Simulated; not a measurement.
Ba2NCl: tuning --slots

Input of the first run (--slots 8); the others differ in this setting and in those tied to it:

input.yaml

```yaml
crystal:
  lattice:
    - [4.1322631986, 0.0, 0.0]
    - [-2.0661315993, 3.5786449051, 0.0]
    - [0.0, 0.0, 27.9584231797]
  atoms:
    - { symbol: Ba, position: [0.6666666667, 0.3333333333, 0.2682554718] }
    - { symbol: "N", position: [0.3333333333, 0.6666666667, 0.3214240983] }
    - { symbol: Ba, position: [0.0, 0.0, 0.3745927248] }
    - { symbol: Cl, position: [0.6666666667, 0.3333333333, 0.4581975749] }
    - { symbol: Ba, position: [0.3333333333, 0.6666666667, 0.5418024251] }
    - { symbol: "N", position: [0.0, 0.0, 0.5949710516] }
    - { symbol: Ba, position: [0.6666666667, 0.3333333333, 0.6481396781] }
    - { symbol: Cl, position: [0.3333333334, 0.6666666667, 0.7317445282] }
hamiltonian:
  xc: pbe
  pseudopotentials: { kind: paw }
kpoints:
  mp_grid: { grid: [6, 6, 1] }
scf:
  occupations: { method: methfessel_paxton, width: 0.1 }
output:
  forces: true
  eigenvalues: true
efield:
  axis: 3
  dipole_correction: true
  ramp_width: 0.04
```

Potentials or basis: built-in PAW.

Run with:

```sh
$ dft run input.yaml --threads 8 --pin off --max-ram 65536MiB --backend cpu --events-out ev --progress --plain --runs-dir out --slots 8
```

Hardware: 8 threads of Arm Neoverse N1.

```
--slots  energy less the last converged row (meV/atom)  SCF cycles  wall time (s)  peak memory (GiB)
      8                                           0.00          20            4.3               0.88
      4                                           0.00          20            4.5               0.73
      2                                           0.00          20            4.9               0.64
      1                                           0.00          20            6.7               0.55
```

Fastest here: 8 (4.3 s), level within noise with 4, 2; slowest of those that converged: 1 (6.7 s). These are single runs, one after another on one machine, so differences under about a fifth mean little.

The run has no spin-orbit coupling, so splittings on Ba are missing.
